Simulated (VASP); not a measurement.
## K2Se: single point with r2SCAN

The system is K2Se.

```xyz
3
Lattice="0.0000 3.8380 3.8380 3.8380 0.0000 3.8380 3.8380 3.8380 0.0000" Properties=species:S:1:pos:R:3 pbc="T T T"
K     1.9190    1.9190    1.9190
K     5.7570    5.7570    5.7570
Se    0.0000    0.0000    0.0000
```

```
Program             : VASP 6.6.1
Task                : single point
Functional          : r2SCAN
Potentials or basis : VASP PAW PBE potentials, release 64 (K_sv, Se)
Cutoff              : 520 eV
k mesh              : 2 × 2 × 2
Occupations         : gaussian, width 0.01 eV
Spin                : no spin polarisation
```

```yaml
Pressure: 0.1 GPa
Band_gap_on_the_k_mesh: 2.51 eV, indirect (least direct gap 2.64 eV)
```

Levels at points of the mesh, in eV from the valence-band top:
```tsv
k point	band 8	band 9	band 10	band 11	band 12	band 13	band 14	band 15	band 16	band 17
(0.00, 0.00, 0.00)	-13.29	-10.35	-0.13	-0.13	-0.13	2.51	5.76	5.76	7.81	7.81
(0.50, 0.00, 0.00)	-13.37	-10.19	-0.65	-0.03	-0.03	4.91	5.06	5.93	5.93	7.88
(0.50, 0.50, 0.00)	-13.24	-10.15	-0.73	0.00	0.00	3.54	5.51	6.94	7.10	7.71
```

It took 44 s on 1 thread of Intel(R) Xeon(R) Platinum 8488C (Sapphire Rapids), on a shared host, peak memory 0.25 GiB.

Caveat: the k mesh is coarse (spacing up to 0.71 Å⁻¹), so the values aren't converged; the PAW data sets were made with another functional, which shifts forces and pressure a little. A k mesh can miss the band edges.
